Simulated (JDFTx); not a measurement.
Crystal: SiP2.

```
P Si
1.0
     5.68100    0.00000    0.00000
     0.00000    5.68100    0.00000
     0.00000    0.00000    5.68100
P Si
8 4
Direct
  0.39047 0.10953 0.89047
  0.10953 0.89047 0.39047
  0.89047 0.39047 0.10953
  0.60953 0.60953 0.60953
  0.60953 0.89047 0.10953
  0.89047 0.10953 0.60953
  0.10953 0.60953 0.89047
  0.39047 0.39047 0.39047
  0.00000 0.50000 0.50000
  0.50000 0.50000 0.00000
  0.50000 0.00000 0.50000
  0.00000 0.00000 0.00000
```

```yaml
Program: JDFTx 1.7.0 (patched build)
Task: single point
Functional: PBEsol
Potentials_or_basis: PseudoDojo-SR-PBEsol-0.4.1-standard with smoothed tails
Cutoff: 599 eV
Density_cutoff: 4789 eV
k_mesh: 5 × 5 × 5
Occupations: fermi-dirac, width 0.05 eV
Spin: no spin polarisation
```

On this cell: pressure 0.6 GPa; largest force 0.028 eV/Å; band gap on the k mesh none (metal or under the smearing width).

The same run follows on a disturbed copy (atoms moved at random, drawn with an rms of 0.05 Å):

```
P Si
1.0
     5.68100    0.00000    0.00000
     0.00000    5.68100    0.00000
     0.00000    0.00000    5.68100
P Si
8 4
Direct
  0.39676 0.11044 0.87925
  0.10633 0.89109 0.39092
  0.88311 0.39104 0.10953
  0.60386 0.61204 0.60584
  0.60605 0.89180 0.10162
  0.89273 0.11378 0.61104
  0.11037 0.61116 0.88925
  0.39617 0.38802 0.38930
  0.99539 0.50418 0.48973
  0.49699 0.49961 0.01229
  0.49730 0.99432 0.49943
  0.00875 0.99640 0.00341
```

Q: What does the disturbed cell give?

A: The energy (extrapolated to zero smearing) moves by +11.9 meV/atom; pressure 1.0 GPa; largest force 0.867 eV/Å; band gap on the k mesh none (metal or under the smearing width).

Forces on the atoms (eV/Å):
```
P   -0.481  0.177  0.499
P    0.169  0.125  0.031
P    0.551 -0.008 -0.335
P    0.422 -0.158  0.464
P    0.424 -0.109  0.414
P   -0.258 -0.119 -0.020
P   -0.178 -0.319  0.013
P   -0.699 -0.101  0.141
Si   0.143 -0.122  0.406
Si  -0.037  0.173 -0.849
Si   0.277  0.200 -0.478
Si  -0.335  0.261 -0.286
```

Stress tensor (GPa, compression positive):
```
 0.45 -0.38  0.56
-0.38  1.17 -0.05
 0.56 -0.05  1.42
```

Caveats: the empty levels aren't tightly converged.

Timing: of two timed runs behind this (PBEsol single point; inputs of 12 atoms), the shorter took 1.8 min of wall time and the longer 9.8 min, on one thread of AMD EPYC 9R45 (Zen 5). Launch command: `jdftx -c 1 -i SiP2.in -o SiP2.out`. The hosts were shared with other jobs.
